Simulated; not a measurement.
# Li2S (Fm-3m): reference runs

Aim: a first look at Li2S with PBE, on the cell as given and on a disturbed one.

Program: an electronic-structure code. These are calculated values, not measurements. Logs are shortened: lines on timing, memory, paths and dates and some standing lists are left out, and cuts for length are marked.

## (1) Starting point

It takes space group Fm-3m (No. 225, cubic). The conventional cell has a = 5.689 Å, b = 5.689 Å, c = 5.689 Å, α = 90.00°, β = 90.00°, γ = 90.00°. S (site symmetry m-3m) is surrounded by 8 Li at 2.46 Å. Around Li (site symmetry -43m) lie 4 S at 2.46 Å.

## (2) Single point, PBE

input.yaml reads:

```yaml
crystal:
  lattice:
    - [0.0, 2.8445, 2.8445]
    - [2.8445, 0.0, 2.8445]
    - [2.8445, 2.8445, 0.0]
  atoms:
    - { symbol: S, position: [0.0, 0.0, 0.0] }
    - { symbol: Li, position: [0.75, 0.75, 0.75] }
    - { symbol: Li, position: [0.25, 0.25, 0.25] }
kpoints:
  mp_grid: { grid: [8, 8, 8] }
scf:
  occupations: { method: fermi_dirac, width: 0.05 }
hamiltonian:
  xc: pbe
  pseudopotentials: { kind: all_electron, lapw: { basis_error: 0.001 } }
output:
  forces: true
  stress: true
  eigenvalues: true
  populations: true
```

Potentials or basis: all-electron LAPW, scalar-relativistic.

Run with:

```console
$ dft run input.yaml --threads 2 --pin off --max-ram 6144MiB --backend cpu --events-out ev --progress --plain --runs-dir out
```

Output:

```text
Warning: RAYON_NUM_THREADS=2 ignored (pool sized by the plan → 2); use --threads N
S: projections on atomic orbitals take those of the free atom 1s2 2s2 2p6 3s2 3p4, of charge +0.00 (hamiltonian.pseudopotentials.projection_atoms)
Li: projections on atomic orbitals take those of the free atom 1s2 2s1, of charge +0.00 (hamiltonian.pseudopotentials.projection_atoms)
LAPW: plane waves up to 6.620 Å⁻¹, error target 1.0e-3 eV per atom; small_component_spin mean_spin; Li in spheres of 1.106 Å, 3 of its electrons in bands, Dirac shells []; S in spheres of 1.357 Å, 14 of its electrons in bands, Dirac shells [] (how accurate: hamiltonian.pseudopotentials.lapw.basis_error, Limitations)
Engine: dft, aarch64-unknown-linux-gnu
Pseudopotentials: kind: all_electron
Pseudopotential: S, LAPW, valence charge 14, lapw/all_electron/scalar/gaussian/S, Koelling and Harmon's equation, gaussian nucleus
Pseudopotential: Li, LAPW, valence charge 3, lapw/all_electron/scalar/gaussian/Li, Koelling and Harmon's equation, gaussian nucleus
Functional definition: PBE
  parameter kappa = 0.804
  parameter beta = 0.06672455060314922
  exchange = pbe_x(kappa = kappa, mu = beta*pi^2/3)
  correlation = pbe_c(beta = beta)
Crystal: 3 atoms, lattice volume = 46.031 Å³
Basis set: ecut = 166.9595807487849 eV, 229 PW (Γ), exchange–correlation at level 2
Bands: 14, of which v1, the nominal top of the filled ones, is band 10 counted from 1 (9 counted from 0)
Symmetry: 48 space group operations
Space group: Fm-3m (ITA 225), of the structure as read, at distance tolerance 3.6e-5 Å
k-points: 29 of 512
Non-local potential: S, projectors of the file, none
Non-local potential: Li, projectors of the file, none
Initial density: superposition of atomic densities (chi_scale 0.1, normalization cell, long waves kept (reshape's long-wave potential 0.00 eV rms))
Initial wavefunctions: plane waves of lowest kinetic energy (no species holds an atomic orbital)
Functional: x = pbe(κ = 0.804, μ = 0.2195149727645171), c = pbe(β = 0.06672455060314922)
iter 1 solved again at ethr=4.48e-3 eV; its pass at ethr=1.00e-1 eV (dr2=8.97e-1 eV) is discarded
SCF iter   1: F=—  HF=-11276.394496 eV  |F-HF|=—  |Δ(HF+E_count)|=         —  Δρ=3.03e-2  dr2=8.97e-1  ethr=4.48e-3  ⟨swp⟩=2.1  Hψ=2886  notcnv=0
preconditioner: auto → none  [insulator: Δε(μ)=4.045 eV  Ē_g=11.397 eV  σ=0.050 eV  W_gap=1.00  n_scr=14 (ndim 8)  ℏωp=15.5 eV  f_vac=0.000  D(μ)=0.00/eV (n_scr^D=0)  ε∞_Penn≈2.8]
iter 2 solved again at ethr=1.37e-4 eV; its pass at ethr=4.48e-3 eV (dr2=2.74e-2 eV) is discarded
SCF iter   2: F=—  HF=-11276.107105 eV  |F-HF|=—  |Δ(HF+E_count)|=   2.87e-1  Δρ=6.24e-3  dr2=2.74e-2  ethr=1.37e-4  ⟨swp⟩=2.1  Hψ=2074  notcnv=0
SCF iter   3: F=—  HF=-11276.109002 eV  |F-HF|=—  |Δ(HF+E_count)|=         —  Δρ=4.01e-3  dr2=1.47e-2  ethr=1.37e-4  ⟨swp⟩=2.0  Hψ=1218  notcnv=0
the basis was enlarged: its passes take 243.2 KiB over the memory plan, 2 of 2 planned eigensolver slots
SCF iter   4: F=—  HF=-11276.115189 eV  |F-HF|=—  |Δ(HF+E_count)|=   6.19e-3  Δρ=2.99e-4  dr2=7.31e-5  ethr=7.35e-5  ⟨swp⟩=2.1  Hψ=1220  notcnv=0
SCF iter   5: F=—  HF=-11276.115302 eV  |F-HF|=—  |Δ(HF+E_count)|=   1.13e-4  Δρ=4.89e-5  dr2=1.09e-6  ethr=3.65e-7  ⟨swp⟩=3.0  Hψ=1167  notcnv=0
SCF iter   6: F=-11276.115304 eV  HF=-11276.115304 eV  |F-HF|=2.76e-8  |Δ(HF+E_count)|=   2.29e-6  Δρ=4.15e-6  dr2=1.10e-8  ethr=5.43e-9  ⟨swp⟩=3.0  Hψ=1205  notcnv=0
SCF 1 converged in 6 iterations: F = -11276.115304 eV  dr2 = 1.10e-8
SCF converged after 6 iterations
Free energy (F): -11276.115304 eV
Harris-Foulkes:  -11276.115304 eV  (|F-HF|=2.76e-8)
Internal energy: -11276.115304 eV  (E = F + TS)
E sigma→0 (E₀):  -11276.115304 eV
Fermi energy:    4.356044 eV
--- Per-component energies (eV) ---
  E_band       = -1447.767414
  E_kinetic    = 11320.166309
  E_xc         = -802.399883
  E_electrostatic = -21793.881731  (all electrons and nuclei)
  E_smearing   = -0.000000  (= −TS)
  E_closure    = 0.000000  (closes the sum)
  E_atoms      = -11264.151700  (free atoms, spherical and without spin; not in F)
  Σ components = -11276.115304   (vs F -11276.115304, Δ=0.00e0)
  Basis errors (estimates in eV, not in F): energy 4.2e-4 per atom: plane waves 3.8e-4 (2.1e-4 summed), levels above the bands 1.3e-60, relativity 2.3e-8, radial functions 4.0e-5, core shells 2.4e-15; eigenvalues (radial functions only) 8.9e-6; not estimated: angular momenta, meshes, grids; target (lapw.basis_error) 1.0e-3; muffin-tin radii Li 1.106 Å, S 1.357 Å
--- Forces (eV/Å), atoms counted from 1 ---
  atom   1  S     -0.00000000    -0.00000000     0.00000000
  atom   2  Li     0.00000000    -0.00000000    -0.00000000
  atom   3  Li    -0.00000000    -0.00000000     0.00000000
  max |Σ_I F_I| component: 8.10e-18 eV/Å
--- Stress (GPa, compression-positive) ---
        0.358794      -0.000000       0.000000
       -0.000000       0.358794       0.000000
        0.000000       0.000000       0.358794
  P = ⅓ Tr σ = 0.3588 GPa (3.588 kbar)
--- Band table (eV; the first three rows and the last of 29) ---
  k-point 0: bands = ["-200.6132", "-145.3804", "-145.3804", "-145.3804", "-41.5041", "-41.4608", "-8.3954", "2.6396", "2.6396", "2.6396", "6.9272", "8.8604", "8.8604", "8.8604"]
  k-point 1: bands = ["-200.6132", "-145.3804", "-145.3804", "-145.3804", "-41.5024", "-41.4623", "-8.3386", "2.0408", "2.5512", "2.5512", "7.3593", "9.0960", "9.0960", "9.2124"]
  k-point 2: bands = ["-200.6132", "-145.3804", "-145.3804", "-145.3804", "-41.4974", "-41.4667", "-8.1926", "0.9456", "2.3599", "2.3599", "8.0260", "9.4213", "9.4213", "10.0622"]
  k-point 28: bands = ["-200.6132", "-145.3804", "-145.3804", "-145.3804", "-41.4813", "-41.4813", "-7.8226", "0.8056", "0.8056", "0.8727", "8.1199", "9.9421", "11.5138", "11.5138"]
--- Löwdin populations: 3 sites ---
  site symbol       q [e]
     0      S     17.1506
     1     Li      2.3537
     2     Li      2.3537
  spilling = 0.006448 (of n_electrons = 22.000000)
```

It took 2.3 s on 2 threads of Arm Neoverse V1, shared host; peak memory 0.23 GiB.

What came out:

| Item | Value |
| --- | --- |
| Free energy | -11276.1153 eV |
| Pressure | 0.4 GPa |
| Band gap on the k mesh | 3.39 eV, indirect (least direct gap 4.29 eV) |
| Loewdin charges | S -1.15; Li +0.65 e |

## (3) Equation of state, PBE

Potentials or basis: all-electron LAPW, scalar-relativistic.

No new run: the results of the series are fitted here.

What came out:

| Item | Value |
| --- | --- |
| Equilibrium volume | 15.48 Å³/atom |
| Bulk modulus | 41 GPa |
| Pressure derivative of the bulk modulus | 3.9 |

Energy against volume, from the lowest point:
```tsv
volume (Å³/atom)	energy (meV/atom)
14.423	10.04
14.730	4.80
15.037	1.51
15.344	0.00
15.650	0.10
15.957	1.66
16.264	4.54
```

PBE usually gives volumes a little too large and moduli too small. Zero-point motion and thermal expansion aren't in these numbers.

## (4) Single point, PBE (atoms moved at random, drawn with an rms of 0.05 Å)

Edit input.yaml of step 2 so:

```diff
@@ -6,5 +6,5 @@
   atoms:
-    - { symbol: S, position: [0.0, 0.0, 0.0] }
-    - { symbol: Li, position: [0.75, 0.75, 0.75] }
-    - { symbol: Li, position: [0.25, 0.25, 0.25] }
+    - { symbol: S, position: [0.000306, -0.00402, 0.015719] }
+    - { symbol: Li, position: [0.737352, 0.74867, 0.749246] }
+    - { symbol: Li, position: [0.248476, 0.258259, 0.244794] }
 kpoints:
```

Potentials or basis: all-electron LAPW, scalar-relativistic.

Run with:

```console
$ dft run input.yaml --threads 2 --pin off --max-ram 6144MiB --backend cpu --events-out ev --progress --plain --runs-dir out
```

Output:

```text
Warning: RAYON_NUM_THREADS=2 ignored (pool sized by the plan → 2); use --threads N
S: projections on atomic orbitals take those of the free atom 1s2 2s2 2p6 3s2 3p4, of charge +0.00 (hamiltonian.pseudopotentials.projection_atoms)
Li: projections on atomic orbitals take those of the free atom 1s2 2s1, of charge +0.00 (hamiltonian.pseudopotentials.projection_atoms)
LAPW: plane waves up to 6.766 Å⁻¹, error target 1.0e-3 eV per atom; small_component_spin mean_spin; Li in spheres of 1.087 Å, 3 of its electrons in bands, Dirac shells []; S in spheres of 1.323 Å, 14 of its electrons in bands, Dirac shells [] (how accurate: hamiltonian.pseudopotentials.lapw.basis_error, Limitations)
Engine: dft, aarch64-unknown-linux-gnu
Pseudopotentials: kind: all_electron
Pseudopotential: S, LAPW, valence charge 14, lapw/all_electron/scalar/gaussian/S, Koelling and Harmon's equation, gaussian nucleus
Pseudopotential: Li, LAPW, valence charge 3, lapw/all_electron/scalar/gaussian/Li, Koelling and Harmon's equation, gaussian nucleus
Functional definition: PBE
  parameter kappa = 0.804
[... 42 lines left out ...]
--- Forces (eV/Å), atoms counted from 1 ---
  atom   1  S     -0.09298061    -0.26645064     0.01166904
  atom   2  Li     0.07151507     0.16616625     0.08565123
  atom   3  Li     0.02146513     0.10028120    -0.09731966
  max |Σ_I F_I| component: 3.18e-6 eV/Å
--- Stress (GPa, compression-positive) ---
        0.512211      -0.128526      -0.075997
       -0.128526       0.436541      -0.058610
       -0.075997      -0.058610       0.561290
  P = ⅓ Tr σ = 0.5033 GPa (5.033 kbar)
--- Band table (eV; the first three rows and the last of 260) ---
  k-point 0: bands = ["-200.6102", "-145.3775", "-145.3773", "-145.3770", "-41.5037", "-41.4599", "-8.3954", "2.5903", "2.6225", "2.6858", "6.9220", "8.8484", "8.8740", "8.9069"]
  k-point 1: bands = ["-200.6102", "-145.3775", "-145.3773", "-145.3770", "-41.5019", "-41.4614", "-8.3386", "2.0427", "2.5028", "2.5802", "7.3581", "9.0581", "9.1018", "9.2742"]
  k-point 2: bands = ["-200.6102", "-145.3775", "-145.3773", "-145.3770", "-41.4968", "-41.4658", "-8.1925", "0.9489", "2.3093", "2.3945", "8.0297", "9.3696", "9.4453", "10.0732"]
  k-point 259: bands = ["-200.6102", "-145.3775", "-145.3773", "-145.3770", "-41.4835", "-41.4784", "-7.9547", "-0.2409", "2.0875", "2.1395", "8.7683", "9.1109", "9.1926", "11.0395"]
--- Löwdin populations: 3 sites ---
  site symbol       q [e]
     0      S     17.1512
     1     Li      2.3534
     2     Li      2.3536
  spilling = 0.006447 (of n_electrons = 22.000000)
```

Wall time 20 s (2 threads of Arm Neoverse V1, shared host); peak memory 0.42 GiB.

What came out:

- Free energy: -11276.1003 eV
- Pressure: 0.5 GPa
- Largest force: 0.282 eV/Å
- Band gap on the k mesh: 3.34 eV, indirect (least direct gap 4.24 eV)
- Loewdin charges: S -1.15; Li +0.65 e

Forces on the atoms (eV/Å):
```
S   -0.093 -0.266  0.012
Li   0.072  0.166  0.086
Li   0.021  0.100 -0.097
```

Levels at points of the mesh, in eV from the valence-band top:
| k point | band 8 | band 9 | band 10 | band 11 | band 12 | band 13 |
| --- | --- | --- | --- | --- | --- | --- |
| (0.00, 0.00, 0.00) | -0.10 | -0.06 | 0.00 | 4.24 | 6.16 | 6.19 |
| (0.00, 0.00, -0.50) | -2.93 | -0.61 | -0.51 | 6.06 | 6.44 | 6.58 |
| (0.00, -0.50, 0.00) | -2.94 | -0.60 | -0.50 | 6.04 | 6.50 | 6.63 |
| (0.00, -0.50, -0.50) | -2.22 | -1.48 | -1.46 | 3.34 | 6.99 | 11.08 |
| (-0.50, 0.00, 0.00) | -2.94 | -0.59 | -0.51 | 6.04 | 6.50 | 6.63 |
| (-0.50, 0.00, -0.50) | -2.22 | -1.49 | -1.46 | 3.35 | 7.02 | 11.06 |
| (-0.50, -0.50, 0.00) | -2.22 | -1.51 | -1.43 | 3.34 | 6.99 | 11.07 |
| (-0.50, -0.50, -0.50) | -2.93 | -0.60 | -0.55 | 6.08 | 6.43 | 6.51 |

## (5) Summary

| task | cell | cutoff (eV) | gap on the mesh (eV) | pressure (GPa) |
| --- | --- | --- | --- | --- |
| single point | as given | 167 | 3.39 | 0.4 |
| equation of state | as given | - | - | - |
| single point | atoms moved at random, drawn with an rms of 0.05 Å | 174 | 3.34 | 0.5 |

Alike in all rows: level PBE; potentials or basis all-electron LAPW, scalar-relativistic; no spin polarisation; k mesh 8 × 8 × 8; smearing fermi-dirac 0.05 eV; basis error allowed 0.001 eV/atom.

Compare energies only between runs with the same functional and basis.
